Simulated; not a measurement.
# AlPO4 (Berlinite): further runs on the relaxed cell, part 3 of 3

This session takes AlPO4 (Berlinite) and sets out to relax it again with other functionals.

DFT PBE, scalar-relativistic, plane waves, PAW. Earlier steps stand in the parts before. Steps at another level of theory say so in their titles or inputs.

## Step 4: The cell under LDA

input.yaml reads:

```yaml
crystal:
  lattice:
    - [5.0566975451, 0.0, 0.0]
    - [-2.5283487725, 4.3792285333, 0.0]
    - [0.0, 0.0, 11.1660355264]
  atoms:
    - { symbol: Al, position: [0.4728124488, 0.0, 0.1666666667] }
    - { symbol: Al, position: [0.0, 0.4728124488, 0.8333333333] }
    - { symbol: Al, position: [0.5271875512, 0.5271875512, 0.5] }
    - { symbol: P, position: [0.473452417, 0.0, 0.6666666667] }
    - { symbol: P, position: [0.0, 0.473452417, 0.3333333333] }
    - { symbol: P, position: [0.526547583, 0.526547583, 0.0] }
    - { symbol: O, position: [0.4167772644, 0.2805306351, 0.0986588771] }
    - { symbol: O, position: [0.2805306351, 0.4167772644, 0.9013411229] }
    - { symbol: O, position: [0.7194693649, 0.1362466293, 0.7653255438] }
    - { symbol: O, position: [0.5832227356, 0.8637533707, 0.5680077896] }
    - { symbol: O, position: [0.8637533707, 0.5832227356, 0.4319922104] }
    - { symbol: O, position: [0.1362466293, 0.7194693649, 0.2346744562] }
    - { symbol: O, position: [0.4172485301, 0.2473506911, 0.6119030974] }
    - { symbol: O, position: [0.2473506911, 0.4172485301, 0.3880969026] }
    - { symbol: O, position: [0.7526493089, 0.169897839, 0.2785697641] }
    - { symbol: O, position: [0.5827514699, 0.830102161, 0.0547635692] }
    - { symbol: O, position: [0.830102161, 0.5827514699, 0.9452364308] }
    - { symbol: O, position: [0.169897839, 0.7526493089, 0.7214302359] }
basis:
  ecutwfc: 420
kpoints:
  mp_grid: { grid: [6, 6, 2] }
hamiltonian:
  xc: lda
scf:
  occupations: { method: gaussian, width: 0.02 }
output:
  forces: true
  stress: true
  eigenvalues: true
relax:
  adjacent_minimum: "off"
  f_tol: 0.005
  max_steps: 50
  cell: { stress_tol: 0.05 }
```

Launch:

```
$ dft run input.yaml --threads 8 --pin off --max-ram 22528MiB --backend cpu --events-out ev --progress --plain --runs-dir out
```

What it wrote:

```text
Warning: RAYON_NUM_THREADS=8 ignored (pool sized by the plan → 8); use --threads N
Engine: dft, aarch64-unknown-linux-gnu
Pseudopotentials: kind: paw
Pseudopotential: Al, paw, valence charge 3, recommended cutoff 420 eV (normal), Al.paw
Pseudopotential: P, paw, valence charge 5, recommended cutoff 420 eV (normal), P.paw
Pseudopotential: O, paw, valence charge 6, recommended cutoff 420 eV (normal), O.paw
Functional definition: SPW92
  exchange = slater_x
  correlation = pw_c
Crystal: 18 atoms, lattice volume = 247.266 Å³
Basis set: ecut = 420 eV, 4891 PW (Γ)
Bands: 66, of which v1, the nominal top of the filled ones, is band 48 counted from 1 (47 counted from 0)
Symmetry: 6 space group operations
Space group: P3221 (ITA 154), of the structure as read, at distance tolerance 6.3e-5 Å
k-points: 14 of 72 (time reversal used)
Non-local potential: Al, projectors of the file, l = 0: 2, l = 1: 2, l = 2: 1
Non-local potential: P, projectors of the file, l = 0: 2, l = 1: 2, l = 2: 2
Non-local potential: O, projectors of the file, l = 0: 2, l = 1: 2, l = 2: 1
PAW form: soft (Blöchl's): semilocal exchange-correlation on the pseudo side does not see the compensation charge
PAW frozen core: Al, regenerated for the run's functional, and the local potential with it (the file was generated under x = pbe(κ = 0.804, μ = 0.2195149727645171), c = pbe(β = 0.06672455060314922))
PAW frozen core: P, regenerated for the run's functional, and the local potential with it (the file was generated under x = pbe(κ = 0.804, μ = 0.2195149727645171), c = pbe(β = 0.06672455060314922))
PAW frozen core: O, regenerated for the run's functional, and the local potential with it (the file was generated under x = pbe(κ = 0.804, μ = 0.2195149727645171), c = pbe(β = 0.06672455060314922))
PAW one-centre angular grid: Al, 110 points (default); XC on 64 Gauss nodes
PAW one-centre angular grid: P, 110 points (default); XC on 64 Gauss nodes
PAW one-centre angular grid: O, 110 points (default); XC on 64 Gauss nodes
Initial density: superposition of atomic densities (neutral atoms: chi_scale 0, normalization atom), corrected by the library's trained network
Initial wavefunctions: pseudopotential atomic-orbital guess
Functional: x = slater, c = lda
SCF iter   1: F=—  HF=-10397.700115 eV  |F-HF|=—  |Δ(HF+E_count)|=         —  Δρ=1.28e-2  dr2=3.68e-1  ethr=1.77e-3  ⟨swp⟩=8.5  Hψ=5000  notcnv=0  defer=77
preconditioner: auto → Resta (q_TF=auto, 2.330 Å⁻¹)  ε∞=3.0  [insulator: Δε(μ)=5.203 eV  Ē_g=16.174 eV  σ=0.020 eV  W_gap=1.00  n_scr=50 (ndim 8)  ℏωp=23.1 eV  f_vac=0.161  D(μ)=0.00/eV (n_scr^D=0)  ε∞_Penn≈3.0]
SCF iter   2: F=—  HF=-10397.594849 eV  |F-HF|=—  |Δ(HF+E_count)|=   1.05e-1  Δρ=3.48e-3  dr2=1.52e-2  ethr=3.84e-4  ⟨swp⟩=2.9  Hψ=1708  notcnv=0  defer=155
SCF iter   3: F=—  HF=-10397.590974 eV  |F-HF|=—  |Δ(HF+E_count)|=   3.87e-3  Δρ=1.56e-3  dr2=4.71e-3  ethr=1.58e-5  ⟨swp⟩=2.6  Hψ=1358  notcnv=0  defer=155
SCF iter   4: F=—  HF=-10397.589660 eV  |F-HF|=—  |Δ(HF+E_count)|=   1.31e-3  Δρ=2.15e-4  dr2=1.01e-4  ethr=4.91e-6  ⟨swp⟩=2.4  Hψ=1329  notcnv=0  defer=155
SCF iter   5: F=—  HF=-10397.589706 eV  |F-HF|=—  |Δ(HF+E_count)|=   4.56e-5  Δρ=6.38e-5  dr2=1.10e-5  ethr=1.06e-7  ⟨swp⟩=2.3  Hψ=1315  notcnv=0  defer=155
SCF iter   6: F=—  HF=-10397.589463 eV  |F-HF|=—  |Δ(HF+E_count)|=   2.43e-4  Δρ=6.34e-5  dr2=7.42e-6  ethr=1.15e-8  ⟨swp⟩=2.1  Hψ=1462  notcnv=0  defer=155
SCF iter   7: F=—  HF=-10397.589461 eV  |F-HF|=—  |Δ(HF+E_count)|=   1.68e-6  Δρ=8.66e-6  dr2=1.26e-7  ethr=7.73e-9  ⟨swp⟩=2.0  Hψ=1289  notcnv=0  defer=155
SCF iter   8: F=-10397.589461 eV  HF=-10397.589461 eV  |F-HF|=1.96e-10  |Δ(HF+E_count)|=   5.96e-8  Δρ=1.36e-6  dr2=4.33e-9  ethr=1.04e-10  ⟨swp⟩=17.2  Hψ=5189  notcnv=0
SCF 1 converged in 8 iterations: F = -10397.589461 eV  dr2 = 4.33e-9
relax step   1: F+E_penalty+E_count = -10397.58946123 eV  Δ(F+E_penalty+E_count) = +0.000e0 eV  max|allowed force component| = 4.243e-1 eV/Å  Δτ_max = 0.0000 Å  P = -6.796 GPa  Ω = 247.266 Å³  (8 SCF iters, dr2 threshold 1.00e-7 eV, accepted)
[... from here on, the SCF cycles and remarks between the steps are left out ...]
relax step   2: F+E_penalty+E_count = -10397.77853344 eV  Δ(F+E_penalty+E_count) = -1.891e-1 eV  max|allowed force component| = 2.095e-1 eV/Å  Δτ_max = 0.0093 Å  P = -3.651 GPa  Ω = 241.676 Å³  energy of the carried Pulay correction = +2.804e-2 eV  (5 SCF iters, dr2 threshold 1.80e-6 eV, accepted)
relax step   3: F+E_penalty+E_count = -10397.87833730 eV  Δ(F+E_penalty+E_count) = -9.980e-2 eV  max|allowed force component| = 6.217e-2 eV/Å  Δτ_max = 0.0148 Å  P = +0.330 GPa  Ω = 234.952 Å³  energy of the carried Pulay correction = +6.263e-2 eV  (6 SCF iters, dr2 threshold 1.80e-6 eV, accepted)
relax step   4: F+E_penalty+E_count = -10397.88635306 eV  Δ(F+E_penalty+E_count) = -8.016e-3 eV  max|allowed force component| = 6.514e-2 eV/Å  Δτ_max = 0.0084 Å  P = +0.426 GPa  Ω = 234.220 Å³  energy of the carried Pulay correction = +6.646e-2 eV  (5 SCF iters, dr2 threshold 4.70e-7 eV, accepted)
relax step   5: F+E_penalty+E_count = -10397.93723817 eV  Δ(F+E_penalty+E_count) = -5.089e-2 eV  max|allowed force component| = 1.914e-2 eV/Å  Δτ_max = 0.0676 Å  P = -0.041 GPa  Ω = 229.364 Å³  energy of the carried Pulay correction = +9.213e-2 eV  (7 SCF iters, dr2 threshold 9.42e-7 eV, accepted)
relax step   6: F+E_penalty+E_count = -10397.94599679 eV  Δ(F+E_penalty+E_count) = -8.759e-3 eV  max|allowed force component| = 7.720e-3 eV/Å  Δτ_max = 0.0145 Å  P = +0.039 GPa  Ω = 227.906 Å³  energy of the carried Pulay correction = +9.993e-2 eV  (7 SCF iters, dr2 threshold 2.29e-8 eV, accepted)
relax step   7: F+E_penalty+E_count = -10397.94529384 eV  Δ(F+E_penalty+E_count) = +7.029e-4 eV  max|allowed force component| = 3.452e-3 eV/Å  Δτ_max = 0.0013 Å  P = +0.001 GPa  Ω = 228.046 Å³  energy of the carried Pulay correction = +9.919e-2 eV  (6 SCF iters, dr2 threshold 3.72e-9 eV, accepted)
relax step   8: F+E_penalty+E_count = -10397.87967835 eV  Δ(F+E_penalty+E_count) = +6.562e-2 eV  max|allowed force component| = 3.391e-3 eV/Å  Δτ_max = 0.0000 Å  P = -0.527 GPa  Ω = 228.046 Å³  stress off target by 5.31e-1 GPa  SCF on the basis re-selected at this cell (its energy is not comparable with the rows above)  (7 SCF iters)
relax step   9: F+E_penalty+E_count = -10397.90416485 eV  Δ(F+E_penalty+E_count) = -2.449e-2 eV  max|allowed force component| = 1.677e-2 eV/Å  Δτ_max = 0.0304 Å  P = +0.077 GPa  Ω = 224.289 Å³  energy of the carried Pulay correction = +1.936e-2 eV  (6 SCF iters, dr2 threshold 7.05e-7 eV, accepted)
relax step  10: F+E_penalty+E_count = -10397.90334987 eV  Δ(F+E_penalty+E_count) = +8.150e-4 eV  max|allowed force component| = 1.499e-3 eV/Å  Δτ_max = 0.0038 Å  P = +0.004 GPa  Ω = 224.550 Å³  energy of the carried Pulay correction = +1.806e-2 eV  (5 SCF iters, dr2 threshold 1.30e-7 eV, accepted)
relax step  11: F+E_penalty+E_count = -10397.88572715 eV  Δ(F+E_penalty+E_count) = +1.762e-2 eV  max|allowed force component| = 1.430e-3 eV/Å  Δτ_max = 0.0000 Å  P = -0.071 GPa  Ω = 224.550 Å³  stress off target by 7.54e-2 GPa  SCF on the basis re-selected at this cell (its energy is not comparable with the rows above)  (6 SCF iters)
relax step  12: F+E_penalty+E_count = -10397.88798804 eV  Δ(F+E_penalty+E_count) = -2.261e-3 eV  max|allowed force component| = 4.530e-4 eV/Å  Δτ_max = 0.0035 Å  P = -0.006 GPa  Ω = 224.148 Å³  energy of the carried Pulay correction = +2.159e-3 eV  (6 SCF iters, dr2 threshold 1.42e-8 eV, accepted)
relax step  13: F+E_penalty+E_count = -10397.88555119 eV  Δ(F+E_penalty+E_count) = +2.437e-3 eV  max|allowed force component| = 4.240e-4 eV/Å  Δτ_max = 0.0000 Å  P = -0.011 GPa  Ω = 224.148 Å³  stress off target by 1.25e-2 GPa  SCF on the basis re-selected at this cell (its energy is not comparable with the rows above)  (4 SCF iters)
basis re-selected at this cell: Δ(F+E_penalty+E_count) = +2.437e-3 eV, ΔP = -0.005 GPa vs the last step (what re-selecting the basis moved, of the pressure what is left beyond the Pulay correction that the steps carried, after the strain that the cell walked since its last selection, with what the two solves' SCF thresholds leave and, on support functions, any second-order correction that the steps lacked; it is no measure of the basis error at this ecutwfc). This SCF's stress stands 1.25e-2 GPa from its target on what of the cell is left free (relax.cell.stress_tol is 5.00e-2 GPa) and its largest allowed force component is 4.24e-4 eV/Å (relax.f_tol is 5.00e-3 eV/Å): within both
SCF converged after 4 iterations
Free energy (F): -10397.885551 eV
Harris-Foulkes:  -10397.885551 eV  (|F-HF|=5.82e-11)
Internal energy: -10397.885551 eV  (E = F + TS)
E sigma→0 (E₀):  -10397.885551 eV
Fermi energy:    5.133549 eV
--- Per-component energies (eV) ---
  E_band       = -447.753931
  E_kinetic    = 2444.311984
  E_local      = -6037.838666  (includes V_loc(G=0)·N_el)
  E_nonlocal   = 729.808146
  E_hartree    = 2154.822108
  E_xc         = -1179.674804
  E_vxc        = -1399.978560  (∫ρ·V_xc dr)
  E_paw        = -4728.963426  (= ΣΔE_a)
  E_vpaw       = -493.732251  (= ΣTr[D̂ρ^β])
  E_aug_tail   = 0.031061  (compensation charges beyond the density's cutoff)
  E_ewald      = -3782.064217
  E_core_change = 1.682262  (= ΣΔE_core)
  E_smearing   = -0.000000  (= −TS)
  E_closure    = -0.000000  (closes the sum)
  Σ components = -10397.885551   (vs F -10397.885551, Δ=0.00e0)
--- Forces (eV/Å), atoms counted from 1 ---
  atom   1  Al    -0.00003390     0.00000000    -0.00000000
  atom   2  Al     0.00001695    -0.00002936    -0.00000000
  atom   3  Al     0.00001695     0.00002936    -0.00000000
  atom   4  P     -0.00023355     0.00000000     0.00000000
  atom   5  P      0.00011678    -0.00020226    -0.00000000
  atom   6  P      0.00011678     0.00020226     0.00000000
  atom   7  O     -0.00036919     0.00020861    -0.00004054
  atom   8  O      0.00036525    -0.00021542     0.00004054
  atom   9  O      0.00000393    -0.00042403    -0.00004054
  atom  10  O      0.00000393     0.00042403     0.00004054
  atom  11  O      0.00036525     0.00021542    -0.00004054
  atom  12  O     -0.00036919    -0.00020861     0.00004054
  atom  13  O     -0.00029152     0.00011863    -0.00008099
  atom  14  O      0.00024850    -0.00019314     0.00008099
  atom  15  O      0.00004302    -0.00031178    -0.00008099
  atom  16  O      0.00004302     0.00031178     0.00008099
  atom  17  O      0.00024850     0.00019314    -0.00008099
  atom  18  O     -0.00029152    -0.00011863     0.00008099
  max |Σ_I F_I| component: 1.13e-16 eV/Å
--- Stress (GPa, compression-positive) ---
       -0.012468      -0.000000       0.000000
        0.000000      -0.012468      -0.000000
        0.000000      -0.000000      -0.007495
  P = ⅓ Tr σ = -0.0108 GPa (-0.108 kbar)
--- Band table (eV; the first three rows and the last of 14) ---
  k-point 0: bands = ["-17.9462", "-17.7093", "-17.7093", "-15.3960", "-15.3960", "-15.0569", "-15.0169", "-15.0169", "-14.9891", "-14.9891", "-14.9796", "-14.9740", "-6.8239", "-5.9666", "-5.9666", "-3.9534", "-3.9534", "-3.4623", "-3.4623", "-3.4128", "-3.2638", "-3.1225", "-3.1225", "-2.8084", "-0.8440", "-0.8440", "-0.5655", "-0.5655", "-0.5414", "-0.4372", "-0.1565", "0.0434", "0.0434", "0.3527", "0.3527", "0.6689", "0.6774", "0.6774", "0.6895", "1.1735", "1.3407", "1.3407", "1.4334", "1.9174", "1.9174", "2.0491", "2.0491", "2.1684", "8.0249", "9.9190", "9.9190", "11.0855", "11.0974", "11.0974", "11.8054", "11.8054", "11.9918", "11.9918", "12.7618", "12.9150", "13.4191", "13.6191", "13.6191", "13.8323", "14.2313", "14.2313"]
[... 3 lines left out ...]
--- Relaxed structure (10 steps of the walk, 10 accepted, 3 SCFs on fresh bases) ---
  F+E_penalty+E_count = -10397.88555119 eV   max|allowed force component| = 4.240e-4 eV/Å   (the final SCF, on the basis selected at the relaxed cell)
  cell:  # Å, volume = 224.1475 Å³
    - [4.8848550521133, -2.7886418761384557e-11, -6.206492820161166e-33]
    - [-2.4424275260324997, 4.230408568948819, 1.6027310342367794e-33]
    - [-1.370497616406147e-32, -3.82597251246716e-33, 10.846757577976932]
  atoms:
    - { symbol: Al, position: [0.4614228370484564, 1.178411583522346e-18, 0.16666666666666666] }
    - { symbol: Al, position: [8.326672684688674e-17, 0.46142283704845655, 0.8333333333333334] }
    - { symbol: Al, position: [0.5385771629515435, 0.5385771629515435, 0.5] }
    - { symbol: P, position: [0.46052472567313046, 1.2939213816241556e-18, 0.6666666666666666] }
    - { symbol: P, position: [1.0859348096852335e-33, 0.4605247256731306, 0.3333333333333334] }
    - { symbol: P, position: [0.5394752743268694, 0.5394752743268694, -6.5406439765511324e-21] }
    - { symbol: O, position: [0.4149638735973434, 0.3011172134055082, 0.10575136726938382] }
    - { symbol: O, position: [0.3011172134055082, 0.4149638735973434, 0.8942486327306163] }
    - { symbol: O, position: [0.6988827865944918, 0.11384666019183515, 0.7724180339360505] }
    - { symbol: O, position: [0.5850361264026565, 0.8861533398081647, 0.5609152993972829] }
    - { symbol: O, position: [0.8861533398081647, 0.5850361264026566, 0.4390847006027171] }
    - { symbol: O, position: [0.11384666019183515, 0.6988827865944918, 0.2275819660639495] }
    - { symbol: O, position: [0.41092818394245756, 0.26639025794895016, 0.6197397406862352] }
    - { symbol: O, position: [0.2663902579489501, 0.41092818394245756, 0.3802602593137648] }
    - { symbol: O, position: [0.7336097420510499, 0.14453792599350743, 0.28640640735290196] }
    - { symbol: O, position: [0.5890718160575424, 0.8554620740064927, 0.04692692598043142] }
    - { symbol: O, position: [0.8554620740064924, 0.5890718160575423, 0.9530730740195686] }
    - { symbol: O, position: [0.14453792599350743, 0.7336097420510499, 0.7135935926470982] }
```

Wall time 73 s (8 threads of Arm Neoverse N1, shared host); peak memory 0.97 GiB.

The steps of the relaxation:

| step | E - E(step 1) (eV/cell) | largest force component (eV/Å) | pressure (GPa) | volume (Å³) |
| --- | --- | --- | --- | --- |
| 1 | 0.0000 | 0.4243 | -6.80 | 247.27 |
| 2 | -0.1891 | 0.2095 | -3.65 | 241.68 |
| 3 | -0.2889 | 0.0622 | 0.33 | 234.95 |
| 4 | -0.2969 | 0.0651 | 0.43 | 234.22 |
| 5 | -0.3478 | 0.0191 | -0.04 | 229.36 |
| 6 | -0.3565 | 0.0077 | 0.04 | 227.91 |
| 7 | -0.3558 | 0.0035 | 0.00 | 228.05 |
| 8 | -0.2902 | 0.0034 | -0.53 | 228.05 |
| 9 | -0.3147 | 0.0168 | 0.08 | 224.29 |
| 10 | -0.3139 | 0.0015 | 0.00 | 224.55 |
| 11 | -0.2963 | 0.0014 | -0.07 | 224.55 |
| 12 | -0.2985 | 0.0005 | -0.01 | 224.15 |
| 13 | -0.2961 | 0.0004 | -0.01 | 224.15 |

Step 1 is the start. Steps 8, 11, 13 each repeat the geometry before them on a plane-wave basis chosen anew, so the energy can jump there without any move.

|  | before | after | change |
| --- | --- | --- | --- |
| a (Å) | 5.057 | 4.885 | -3.4 % |
| b (Å) | 5.057 | 4.885 | -3.4 % |
| c (Å) | 11.166 | 10.847 | -2.9 % |
| volume (Å³/atom) | 13.74 | 12.45 | -9.3 % |
| shortest distance (Å) | 1.541 | 1.525 | -1.0 % |
| space group (0.01 Å) | P3_221 | P3_221 | same |

The run keeps the 6 symmetry operations of the start, so it could not have lowered the symmetry.

## Step 5: One structure, several functionals

Lengths are those of the vectors of the cell that was run.

```
functional  a (Å)  b (Å)   c (Å)  volume (Å³/atom)  against the listed cell  gap on the mesh (eV)
       PBE  5.057  5.057  11.166             13.74                   +6.7 %                  5.61
    PBEsol  4.984  4.984  11.028             13.18                   +2.3 %                  5.66
PBE+D3(BJ)  4.945  4.945  10.989             12.93                   +0.4 %                  5.76
       LDA  4.885  4.885  10.847             12.45                   -3.3 %                  5.78
```

## Step 6: What this shows

This closing draws on all 3 parts.

The volumes rise in the order LDA, PBE+D3(BJ), PBEsol, PBE, over 10.3 %. PBE+D3(BJ) comes nearest to the reported cell (+0.4 %).
